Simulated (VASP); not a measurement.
# TiNi (P2_1/m) in VASP: notebook, part 2 of 2

VASP 6.6.1. The steps go on from the part before.

## Step 3: Electric field gradients, PBEsol, collinear spin, ferromagnetic start

INCAR reads:

```
SYSTEM = TiNi
  PREC = Accurate
  ENCUT = 600
  EDIFF = 1E-7
  ISMEAR = -1
  SIGMA = 0.05
  LREAL = .FALSE.
  LASPH = .TRUE.
  NELM = 120
  ALGO = Normal
  ISIF = 2
  LWAVE = .FALSE.
  LCHARG = .FALSE.
  ISPIN = 2
  MAGMOM = 0 0 0.8 0.8
  LORBIT = 11
  LMAXMIX = 4
  GGA = PS
  LEFG = .TRUE.
```

KPOINTS reads:

```
regular mesh
0
G
  11 8 7
  0 0 0
```

POSCAR reads:

```
TiNi
1.0
    2.8837000000      0.0000000000      0.0000000000
    0.0000000000      4.1062000000      0.0000000000
   -0.6445746915      0.0000000000      4.6226773873
Ti Ni
2 2
Direct
    0.4113000000      0.7500000000      0.7184000000
    0.5887000000      0.2500000000      0.2816000000
    0.9613000000      0.2500000000      0.8252000000
    0.0387000000      0.7500000000      0.1748000000
```

Potentials or basis: VASP PAW PBE potentials, release 64 (Ti_sv, Ni_pv).

Started as:

```bash
$ cat potpaw_PBE.64/Ti_sv/POTCAR potpaw_PBE.64/Ni_pv/POTCAR > POTCAR
$ mpirun -np 1 vasp_std > vasp.out
```

OUTCAR:

```text
SYSTEM = TiNi
   PREC = Accurate
   ENCUT = 600
   EDIFF = 1E-7
   ISMEAR = -1
   LREAL = .FALSE.
   LASPH = .TRUE.
   NELM = 120
   ISIF = 2
   ISPIN = 2
   LORBIT = 11
   GGA = PS

 ion  position               nearest neighbor table
   1  0.411  0.750  0.718-   4 2.51   3 2.52   3 2.52   4 2.60   3 2.60   3 2.60   4 2.62
   2  0.589  0.250  0.282-   3 2.51   4 2.52   4 2.52   3 2.60   4 2.60   4 2.60   3 2.62
   3  0.961  0.250  0.825-   2 2.51   1 2.52   1 2.52   2 2.60   1 2.60   1 2.60   2 2.62
   4  0.039  0.750  0.175-   1 2.51   2 2.52   2 2.52   1 2.60   2 2.60   2 2.60   1 2.62

  LATTYP: Found a simple monoclinic cell.
 ALAT       =     2.8837000000
 B/A-ratio  =     1.4239345286
 C/A-ratio  =     1.6185456185
 COS(beta)  =    -0.1381014465

  Lattice vectors:

 A1 = (   2.8837000000,   0.0000000000,   0.0000000000)
[... 2040 lines left out ...]
   1      -8.993    -1.332    10.325       0.742
   2      -8.993    -1.332    10.325       0.742
   3     -15.208    -4.590    19.798       0.536
   4     -15.208    -4.590    19.798       0.536
----------------------------------------------------------------------

           NMR quadrupolar parameters

 Cq : quadrupolar parameter    Cq=e*Q*V_zz/h
 eta: asymmetry parameters     (V_yy - V_xx)/ V_zz
 Q  : nuclear electric quadrupole moment in mb (millibarn)
----------------------------------------------------------------------
 ion       Cq(MHz)       eta       Q (mb)
----------------------------------------------------------------------
   1       0.025       0.742       1.000
   2       0.025       0.742       1.000
   3       0.048       0.536       1.000
   4       0.048       0.536       1.000
----------------------------------------------------------------------

 total charge

# of ion       s       p       d       tot
------------------------------------------
    1        2.236   6.158   1.855  10.249
    2        2.236   6.158   1.855  10.249
    3        0.386   6.257   7.946  14.588
    4        0.386   6.257   7.946  14.588
--------------------------------------------------
tot          5.244  24.829  19.601  49.673

 magnetization (x)

# of ion       s       p       d       tot
------------------------------------------
    1       -0.000   0.000   0.000   0.000
    2       -0.000   0.000   0.000   0.000
    3       -0.000  -0.000   0.000  -0.000
    4       -0.000  -0.000   0.000  -0.000
--------------------------------------------------
tot         -0.000  -0.000   0.000   0.000
```

OSZICAR:

```text
N       E                     dE             d eps       ncg     rms          rms(c)
DAV:   1     0.807051758858E+03    0.80705E+03   -0.36146E+04 26728   0.244E+03
DAV:   2     0.372653955427E+02   -0.76979E+03   -0.75918E+03 26520   0.731E+02
DAV:   3    -0.285492058575E+02   -0.65815E+02   -0.63968E+02 37272   0.214E+02
DAV:   4    -0.356894516450E+02   -0.71402E+01   -0.70464E+01 41636   0.486E+01
[... 10 lines left out ...]
DAV:  15    -0.306055556240E+02    0.50447E-06   -0.12579E-05 33108   0.299E-02    0.992E-03
DAV:  16    -0.306055550473E+02    0.57669E-06   -0.17529E-06 36696   0.142E-02    0.386E-03
DAV:  17    -0.306055552176E+02   -0.17028E-06   -0.11689E-06 33152   0.793E-03    0.134E-03
DAV:  18    -0.306055553755E+02   -0.15795E-06   -0.87208E-08 16084   0.240E-03    0.840E-04
DAV:  19    -0.306055554017E+02   -0.26206E-07   -0.28062E-08 15396   0.157E-03
   1 F= -.30605555E+02 E0= -.30591728E+02  d E =-.276544E-01  mag=    -0.0000
```

Run time: 15 min. Hardware: 1 thread of Intel Xeon Platinum 8259CL at 2.50GHz (Skylake/Cascade Lake), shared host; peak memory 0.69 GiB.

What came out:

| Quantity | Value |
| --- | --- |
| Free energy | -30.6056 eV |
| Pressure | -6.4 GPa |
| Largest force | 0.136 eV/Å |
| Band gap on the k mesh | none (metal or under the smearing width) |
| Net moment | 0.00 μB per cell |
| Valence electrons inside the program's atomic spheres | Ti 10.25; Ni 14.59 |

Forces on the atoms (eV/Å):
```
Ti   0.053  0.000  0.000
Ti  -0.053  0.000  0.000
Ni  -0.070  0.000  0.117
Ni   0.070  0.000 -0.117
```

Electric field gradients, principal values (V/Å²):
| atom | Vxx | Vyy | Vzz |
| --- | --- | --- | --- |
| 1 Ti | -1.332 | -8.993 | 10.325 |
| 2 Ti | -1.332 | -8.993 | 10.325 |
| 3 Ni | -4.590 | -15.208 | 19.798 |
| 4 Ni | -4.590 | -15.208 | 19.798 |

Caveat: the PAW data sets were made with another functional, which shifts forces and pressure a little.

## Step 4: Electric field gradients, r2SCAN, collinear spin, ferromagnetic start

Changes to INCAR since step 3:

```diff
@@ -2,3 +2,3 @@
   PREC = Accurate
-  ENCUT = 600
+  ENCUT = 520
   EDIFF = 1E-7
@@ -17,3 +17,4 @@
   LMAXMIX = 4
-  GGA = PS
+  METAGGA = R2SCAN
+  LMIXTAU = .TRUE.
   LEFG = .TRUE.
```

KPOINTS is that of step 3.

POSCAR is that of step 3.

Potentials or basis: VASP PAW PBE potentials, release 64 (Ti_sv, Ni).

Started as:

```bash
$ cat potpaw_PBE.64/Ti_sv/POTCAR potpaw_PBE.64/Ni/POTCAR > POTCAR
$ mpirun -np 1 vasp_std > vasp.out
```

OUTCAR:

```text
SYSTEM = TiNi
   PREC = Accurate
   ENCUT = 520
   EDIFF = 1E-7
   ISMEAR = -1
   LREAL = .FALSE.
   LASPH = .TRUE.
   NELM = 120
   ISIF = 2
   ISPIN = 2
   LORBIT = 11
   METAGGA = R2SCAN

 ion  position               nearest neighbor table
   1  0.411  0.750  0.718-   4 2.51   3 2.52   3 2.52   4 2.60   3 2.60   3 2.60   4 2.62
   2  0.589  0.250  0.282-   3 2.51   4 2.52   4 2.52   3 2.60   4 2.60   4 2.60   3 2.62
   3  0.961  0.250  0.825-   2 2.51   1 2.52   1 2.52   2 2.60   1 2.60   1 2.60   4 2.61   4 2.61
                             2 2.62
   4  0.039  0.750  0.175-   1 2.51   2 2.52   2 2.52   1 2.60   2 2.60   2 2.60   3 2.61   3 2.61
                             1 2.62

  LATTYP: Found a simple monoclinic cell.
 ALAT       =     2.8837000000
 B/A-ratio  =     1.4239345286
 C/A-ratio  =     1.6185456185
 COS(beta)  =    -0.1381014465

  Lattice vectors:

 A1 = (   2.8837000000,   0.0000000000,   0.0000000000)
[... 1707 lines left out ...]
   3     -17.249    -4.874    22.123       0.559
   4     -17.249    -4.874    22.123       0.559
----------------------------------------------------------------------

           NMR quadrupolar parameters

 Cq : quadrupolar parameter    Cq=e*Q*V_zz/h
 eta: asymmetry parameters     (V_yy - V_xx)/ V_zz
 Q  : nuclear electric quadrupole moment in mb (millibarn)
----------------------------------------------------------------------
 ion       Cq(MHz)       eta       Q (mb)
----------------------------------------------------------------------
   1       0.029       0.815       1.000
   2       0.029       0.815       1.000
   3       0.053       0.559       1.000
   4       0.053       0.559       1.000
----------------------------------------------------------------------

 total charge

# of ion       s       p       d       tot
------------------------------------------
    1        2.232   6.165   1.803  10.199
    2        2.232   6.165   1.803  10.199
    3        0.598   0.549   8.316   9.462
    4        0.598   0.549   8.316   9.462
--------------------------------------------------
tot          5.659  13.426  20.237  39.323

 magnetization (x)

# of ion       s       p       d       tot
------------------------------------------
    1        0.000  -0.000  -0.000  -0.000
    2        0.000  -0.000  -0.000  -0.000
    3        0.000  -0.000   0.000   0.000
    4        0.000  -0.000   0.000   0.000
--------------------------------------------------
tot          0.000  -0.000  -0.000  -0.000
```

Run time: 35 min. Hardware: 1 thread of Intel Xeon Platinum 8259CL at 2.50GHz (Skylake/Cascade Lake), shared host; peak memory 0.53 GiB.

Results:

```yaml
Free_energy: -51.3919 eV
Pressure: -2.8 GPa
Largest_force: 0.137 eV/Å
Band_gap_on_the_k_mesh: none (metal or under the smearing width)
Net_moment: 0.00 μB per cell
Valence_electrons_inside_the_program's_atomic_spheres: Ti 10.20; Ni 9.46
```

Forces in eV/Å, atoms in the order of the input:
```
Ti   0.047  0.000  0.011
Ti  -0.047  0.000 -0.011
Ni  -0.079  0.000  0.112
Ni   0.079  0.000 -0.112
```

Levels at points of the mesh, in eV from the Fermi level:
Spin up:
```
           k point  band 18  band 19  band 20  band 21  band 22  band 23  band 24  band 25  band 26  band 27
(0.00, 0.00, 0.00)    -1.74    -1.60    -1.45    -0.52     0.28     0.42     0.47     1.17     2.24     2.27
(0.00, 0.50, 0.00)    -2.04    -1.73    -1.73    -0.67    -0.67     0.62     0.62     1.13     1.13     1.68
```
Spin down:
```
           k point  band 18  band 19  band 20  band 21  band 22  band 23  band 24  band 25  band 26  band 27
(0.00, 0.00, 0.00)    -1.74    -1.60    -1.45    -0.52     0.28     0.42     0.47     1.17     2.24     2.27
(0.00, 0.50, 0.00)    -2.04    -1.73    -1.73    -0.67    -0.67     0.62     0.62     1.13     1.13     1.68
```

Electric field gradients, principal values (V/Å²):
| atom | Vxx | Vyy | Vzz |
| --- | --- | --- | --- |
| 1 Ti | -1.114 | -10.921 | 12.035 |
| 2 Ti | -1.114 | -10.921 | 12.035 |
| 3 Ni | -4.874 | -17.249 | 22.123 |
| 4 Ni | -4.874 | -17.249 | 22.123 |

Caveat: the PAW data sets were made with another functional, which shifts forces and pressure a little.

## Step 5: Overview

```tsv
level	potentials or basis	cutoff (eV)	gap on the mesh (eV)	pressure (GPa)	moment (μB)	largest force (eV/Å)
PBEsol	VASP PAW PBE potentials, release 64 (Ti, Ni)	500	none	-6.6	0.00	0.13
PBEsol	VASP PAW PBE potentials, release 64 (Ti_sv, Ni_pv)	600	none	-6.4	0.00	0.14
r2SCAN	VASP PAW PBE potentials, release 64 (Ti_sv, Ni)	520	none	-2.8	0.00	0.14
```

Alike in all rows: task electric field gradients; spin collinear, ferromagnetic start; cell as given; k mesh 11 × 8 × 7; smearing fermi-dirac 0.05 eV.

Caveats: the PAW data sets were made with another functional, which shifts forces and pressure a little.

Total energies depend on the potentials used, so only differences within one code and one set of settings carry meaning.
